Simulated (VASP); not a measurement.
Write the native input for VASP 6.6.1 that does the following.

| Quantity | Value |
| --- | --- |
| Task | electric field gradients |
| Functional | PBE |
| Potentials or basis | VASP PAW PBE potentials, release 64 (Pd, S) |
| Cutoff | 520 eV |
| k mesh | 5 × 5 × 4 |
| Occupations | fermi-dirac, width 0.02 eV |
| Spin | no spin polarisation |
| Dipole correction | no |
| Further INCAR settings | ALGO = Fast; EDIFF = 1e-08; NBANDS = 56 |

The structure of PdS2 lies in POSCAR:

```
PdS2
1.0
    5.4600000000      0.0000000000      0.0000000000
    0.0000000000      5.5410000000      0.0000000000
    0.0000000000      0.0000000000      7.5310000000
Pd S
4 8
Direct
    0.0000000000      0.0000000000      0.0000000000
    0.5000000000      0.0000000000      0.5000000000
    0.5000000000      0.5000000000      0.0000000000
    0.0000000000      0.5000000000      0.5000000000
    0.1070000000      0.1120000000      0.4250000000
    0.3930000000      0.8880000000      0.9250000000
    0.6070000000      0.3880000000      0.5750000000
    0.8930000000      0.6120000000      0.0750000000
    0.8930000000      0.8880000000      0.5750000000
    0.6070000000      0.1120000000      0.0750000000
    0.3930000000      0.6120000000      0.4250000000
    0.1070000000      0.3880000000      0.9250000000
```

One way to write it, as run:

INCAR

```
ALGO = Fast
EDIFF = 1E-8
ENCUT = 520
GGA = PE
ISIF = 2
ISMEAR = -1
LASPH = T
LCHARG = F
LEFG = T
LREAL = F
LWAVE = F
NBANDS = 56
NELM = 100
PREC = Accurate
SIGMA = 0.02
```

KPOINTS

```
k-points
0
Gamma
  5 5 4
```

Potentials or basis: VASP PAW PBE potentials, release 64 (Pd, S).

The run is started by

```sh
$ cat potpaw_PBE.64/Pd/POTCAR potpaw_PBE.64/S/POTCAR > POTCAR
$ mpirun -np 1 vasp_std > vasp.out
```

Results of the run:

| Property | Result |
| --- | --- |
| Pressure | 6.2 GPa |
| Largest force | 0.702 eV/Å |
| Band gap on the k mesh | none (metal or under the smearing width) |

It took 9.4 min on 1 thread of Intel(R) Xeon(R) Platinum 8488C (Sapphire Rapids) (shared host), peak memory 0.46 GiB.
